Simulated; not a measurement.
Convergence of NbAl$_{3}$ with the plane-wave cutoff

All numbers below come from an electronic-structure code, DFT PBE, scalar-relativistic, plane waves, PAW.

```cif
data_structure
_symmetry_space_group_name_H-M 'P 1'
_symmetry_Int_Tables_number 1
_cell_length_a 5.0853
_cell_length_b 5.0678
_cell_length_c 5.0657
_cell_angle_alpha 135.236
_cell_angle_beta 135.306
_cell_angle_gamma 64.885
_cell_volume 63.80
loop_
_atom_site_label
_atom_site_type_symbol
_atom_site_fract_x
_atom_site_fract_y
_atom_site_fract_z
_atom_site_occupancy
Al1 Al 0.47831 0.49761 0.99354 1
Al2 Al 0.75150 0.24229 0.49652 1
Al3 Al 0.24129 0.76211 0.48968 1
Nb1 Nb 0.99586 0.96362 0.95445 1
```

```json
{
  "Γ-centred k-mesh": "8×8×10",
  "occupation rule": "Gaussian smearing, 0.1 eV",
  "spin treatment": "unpolarised",
  "valence charge of the PAW sets": "Al 3, Nb 13"
}
```

The atoms stay fixed while the plane-wave cutoff is varied. ΔE is the energy extrapolated to zero smearing, less that of the reference run (600 eV). The cell was strained and its atoms displaced at random, so that forces don't vanish. Pressure is positive in compression and holds a correction for the finite cutoff (Pulay stress).

(1) Tried: 200, 250, 300, 350, 420, 600 eV. From which plane-wave cutoff on does the energy per atom stay within 100, 10 and 1 meV of the reference?

Answers

(1) 300 for 100 meV, 350 for 10 meV, 420 for 1 meV. The reference itself isn't shown to be converged. At 350 eV, where the energy is within 10 meV, force components already agree to within 0.003 eV/Å, where the largest force is 1.860 eV/Å.

```tsv
cutoff (eV)	ΔE (meV/atom)	P (GPa)	largest change of a force component (eV/Å)	plane waves at Γ
200	838	3.98	0.276	413
250	175	3.61	0.029	559
300	32.6	2.10	0.026	767
350	6.50	1.86	0.003	949
420	0.52	1.86	0.000	1271
600	0.00	1.86	0.000	2121
```

Run times: 6 timed runs behind this (PBE single point; inputs of 4 atoms) took 6.8 to 24 s of wall time each (median 12 s), on 2 threads (processor not recorded). The program was a development build.
